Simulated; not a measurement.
Single points with r2SCAN, PAW, spin-restricted, at the geometries given.

**Question.** Rank them by the largest force on an atom, smallest first.
A.
HfRu (500 eV, 10×10×10 mesh on the cell that ran, as a rule the primitive one, fermi-dirac 0.1 eV)
```
Ru Hf
1.0
     3.22154    0.00000    0.00000
     0.00000    3.22154    0.00000
     0.00000    0.00000    3.22154
Ru Hf
1 1
Direct
  0.50000 0.50000 0.50000
  0.00000 0.00000 0.00000
```
B.
Pb2Au (500 eV, 8×8×8 mesh on the cell that ran, as a rule the primitive one, fermi-dirac 0.1 eV)
```
Au Pb
1.0
     0.00000    0.00000    5.69959
     3.69100   -3.69100    2.84979
     3.69100    3.69100   -2.84979
Au Pb
2 4
Direct
  0.25000 0.00000 0.00000
  0.75000 0.00000 0.00000
  0.66700 0.50000 0.83400
  0.16700 0.16600 0.50000
  0.33300 0.50000 0.16600
  0.83300 0.83400 0.50000
```
C.
LiNbO3 (500 eV, 6×6×6 mesh on the cell that ran, as a rule the primitive one, fermi-dirac 0.1 eV)
Space group R-3:H (No. 148). a = 5.158 Å, b = 5.158 Å, c = 14.208 Å, α = 90.00°, β = 90.00°, γ = 120.00°
```
atom  site  symmetry       x       y       z
  Li    6c        3.  0.3333  0.6667  0.2877
  Nb    6c        3.  0.6667  0.3333  0.1876
   O   18f         1  0.6797  0.6413  0.0953
```

**Answer.** A (0.00 eV/Å), B (0.39 eV/Å), C (1.28 eV/Å).

Origins: LiNbO3, a database entry at a rescaled volume; Pb2Au, a database entry at a rescaled volume; HfRu, a known structure type with other elements, at an estimated volume.

Cost: 3 timed runs behind this (inputs of 2 to 10 atoms) needed 16 s to 2.1 min of wall time each, on one thread of Intel Xeon Platinum 8488C (Sapphire Rapids), where recorded. Some hosts were shared with other jobs. The program was a development build.
